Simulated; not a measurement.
## TmSb: equation of state with LDA

TmSb:

```
Tm Sb
1.0
     0.00000    3.05270    3.05270
     3.05270    0.00000    3.05270
     3.05270    3.05270    0.00000
Tm Sb
1 1
Direct
  0.50000 0.50000 0.50000
  0.00000 0.00000 0.00000
```

| Property | Result |
| --- | --- |
| Program | unnamed code |
| Task | equation of state |
| Functional | LDA |
| Potentials or basis | built-in PAW |
| Cutoff | 420 eV |
| Density cutoff | 1680 eV |
| k mesh | 8 × 8 × 8 |
| Occupations | fermi-dirac, width 0.05 eV |
| Spin | collinear spin, ferromagnetic start |
| Starting moments | [2.0, 0.0] μB |

| Property | Result |
| --- | --- |
| Equilibrium volume | 27.55 Å³/atom |
| Bulk modulus | 55 GPa |
| Pressure derivative of the bulk modulus | 4.2 |

Energy against volume, from the lowest point:
```tsv
volume (Å³/atom)	energy (meV/atom)
26.741	3.88
27.310	0.00
27.879	0.32
28.448	4.44
29.017	11.98
29.586	22.57
30.155	35.92
```

All runs of the series together: 40 s on 2 threads of Intel(R) Xeon(R) 6975P-C (Granite Rapids), on a shared host.

Caveat: without U or exact exchange the f levels are misplaced, which can close gaps and shift moments and volumes. Zero-point motion and thermal expansion aren't in these numbers.
